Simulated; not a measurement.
TiGa₃: checking an input

TiGa₃ is taken as an experimental structure (space group I4/mmm), 4 atoms in the cell. Source: COD entry 1522707; the sample's temperature and pressure aren't taken into account, and it need not be the stable phase.

The calculation used a development build ahead of 0.2.0, DFT, PBE, PAW, plane waves, scalar-relativistic.

```yaml
crystal:
  lattice:
    - [-1.8945, 1.8945, 4.367]
    - [1.8945, -1.8945, 4.367]
    - [1.8945, 1.8945, -4.367]
  atoms:
    - { symbol: Ti, position: [0.0, 0.0, 0.0] }
    - { symbol: Ga, position: [0.5, 0.5, 0.0] }
    - { symbol: Ga, position: [0.75, 0.25, 0.5] }
    - { symbol: Ga, position: [0.25, 0.75, 0.5] }
hamiltonian:
  xc: pbe
  pseudopotentials: { kind: paw }
basis:
  ecutwfc: 420
kpoints:
  mp_grid: { grid: [8, 8, 10] }
scf:
  occupations: { method: fixed }
  lower_state_search: "off"
  max_iter: 100
output:
  forces: true
  stress: true
```

Launched as:
```sh
dft run input.yaml --threads 2 --pin off --max-ram 5120MiB --backend cpu --events-out ev --progress --plain --runs-dir out
```

Machine: 2 threads of Intel(R) Xeon(R) Platinum 8488C (Sapphire Rapids), on a shared host.

**Question.** Does the program run this input?

**Answer.** No, it refuses it: inconsistent input (scf.occupations.method, magnetization): a σ = 0 step fill (method: fixed, or a smearing width below the step floor) cannot realise an odd electron count (51) without a locked total moment — the per-k integer fill puts the same N_el/2 bands in each spin channel; set magnetization.spin_polarized: true with magnetization.spin_locking.lock_magnetization: hard and an odd magnetization.initial_magnetization (the unpaired electron then fills one channel), or use a smearing method with a finite width, such as fermi_dirac

**Question.** What has to change?

**Answer.** The setting at fault is “fixed occupations”: with Fermi–Dirac smearing of 0.1 eV and the automatic number of bands the same cell converges in 6 iterations, with no gap on the k-mesh. Changes that cure it: Fermi–Dirac smearing of 0.1 eV (6 iterations).
